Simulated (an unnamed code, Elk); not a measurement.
Do Elk and the unnamed code agree on TlBr (Fm-3m)?

```
CELL_PARAMETERS angstrom
0.00000 3.34204 3.34204
3.34204 0.00000 3.34204
3.34204 3.34204 0.00000
ATOMIC_POSITIONS crystal
Tl 0.00000 0.00000 0.00000
Br 0.50000 0.50000 0.50000
```

Cell and positions are as listed in the database, not relaxed. Both programs use LDA, scalar-relativistic bands, a 6×6×6 mesh for the density and a 12×12×12 mesh for the levels. Elk 11.2.3 with local patches: APW+lo, RKmax 7.5, extra and conduction local orbitals on the fine mesh. The unnamed code: LAPW with a basis error target of 1 meV/atom.

**Question.** Elk gives a gap of 1.965 eV and a least direct gap of 1.965 eV on the mesh. What does the unnamed code give?

**Answer.** 1.951 and 1.951 eV: differences of -14 and -14 meV.

**Question.** How do the interband spectra along x compare, as means of ε₂ over windows of 3 eV (independent particles; Gaussian lines of σ = 0.15 eV in the unnamed code, Lorentzian lines of half width 0.19 eV in Elk)?

**Answer.** 

| window (eV) | Elk | unnamed code | unnamed code/Elk |
| --- | --- | --- | --- |
| 3 to 6 | 6.40 | 7.03 | 1.10 |
| 6 to 9 | 2.61 | 2.50 | 0.96 |
| 9 to 12 | 1.79 | 1.81 | 1.01 |
| 12 to 15 | 1.34 | 1.40 | 1.04 |
| 15 to 18 | 0.64 | 0.59 | 0.93 |
| 18 to 21 | 0.36 | 0.34 | 0.94 |
| 21 to 24 | 0.36 | 0.36 | 0.99 |

Lorentzian tails move some weight between windows, most of all next to a gap or a strong peak.

No band mass at Γ could be compared: the edges lie elsewhere.

Caveats: no spin-orbit coupling on heavy atoms; two errors of opposite sign act on the gap: semilocal levels put it low, and leaving out spin-orbit coupling puts it high by tenths of an eV.

Cost (inputs of 2 atoms), wall time on one thread of Arm Neoverse V1: LDA band structure in the unnamed code, 1.9 min. The times give a sense of scale. The hosts were shared with other jobs. The unnamed code was a development build.
